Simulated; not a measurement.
**P2S3 with boron replacing P: what each run costs**

P2S3 with boron replacing P, neutral cell. Cell: 40 atoms, space group P1, a = 12.902 Å, b = 9.706 Å, c = 12.750 Å, α = 68.60°, β = 45.20°, γ = 66.94°.

All runs are DFT with the program on 4 threads of Arm Neoverse V1 (aarch64; 8 cores open to the job, memory cap 8.0 GiB, no GPU), a shared host.

Problem. Rank the runs by wall time, shortest first.
A. single point at relaxed positions, r2SCAN, 500 eV, 2×2×2 k-points, smearing 0.01 eV
B. single point, PBE, 420 eV, 2×2×2 k-points, smearing 0.01 eV
C. relaxation of the ions, PBE, 420 eV, 2×2×2 k-points, smearing 0.01 eV

Solution. B (56 s, 3.8 GiB), A (1.7 min, 6.8 GiB), C (6.3 min, 3.9 GiB).
